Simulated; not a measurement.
**Calculated electric field gradients for ZrO₂**

The cell is a refined structure from the COD.

Space group P2_1/c (No. 14); a = 5.0590, b = 5.2097, c = 5.1763 Å, β = 98.28°.

| site | Wyckoff | site symmetry | x | y | z |
| --- | --- | --- | --- | --- | --- |
| Zr | 4e | 1 | 0.2753 | 0.0365 | 0.2101 |
| O5 | 4e | 1 | 0.0827 | 0.3585 | 0.3176 |
| O9 | 4e | 1 | 0.4436 | 0.7595 | 0.4903 |

One atom of each set is listed.

The numbers come from a DFT calculation (PBE, plane waves and PAW, scalar-relativistic, 420 eV cutoff, Γ-centred 4×4×4 k-points, Fermi–Dirac smearing 0.02 eV).

Conventions: |V_zz| ≥ |V_yy| ≥ |V_xx|, η = (V_xx − V_yy)/V_zz, C_Q = eQV_zz/h.

⁹¹Zr: I = 5/2, Q = -176.0 mb; O-17: I = 5/2, Q = -25.58 mb. Q values from Pyykkö, Mol. Phys. 116, 1328 (2018).

Question: What field gradients does the calculation give at each kind of site?

Answer: 

```json
{"site": "Zr", "atoms": "4", "first shell": "7 O at 2.02–2.22 Å", "V_zz (10²¹ V/m²)": "7.51", "η": "0.44", "C_Q (MHz)": "-32.0"}
{"site": "O5", "atoms": "4", "first shell": "3 Zr at 2.02–2.19 Å", "V_zz (10²¹ V/m²)": "1.61", "η": "0.70", "C_Q (MHz)": "-0.997"}
{"site": "O9", "atoms": "4", "first shell": "4 Zr at 2.13–2.22 Å", "V_zz (10²¹ V/m²)": "-1.29", "η": "0.52", "C_Q (MHz)": "0.795"}
```

At this cell the PBE pressure is 11 GPa, so with PBE the cell would grow if it were relaxed. The entry's cell may itself be off. The largest force is 0.3 eV/Å, so the atoms aren't at the calculated equilibrium and relaxing them would move these values. Without spin–orbit coupling (the program notes it for Zr) the gradients can shift by some per cent, and by up to a factor of two, as the program warns.

Run time: the run behind this (12 atoms in its input) needed 19 s on one thread of Arm Neoverse V2. Launch command: `dft run input.yaml --threads 1 --pin off --max-ram 2560MiB --backend cpu --events-out ev --progress --plain --runs-dir out`. The host was shared, so the time is rough. The program was a development build.
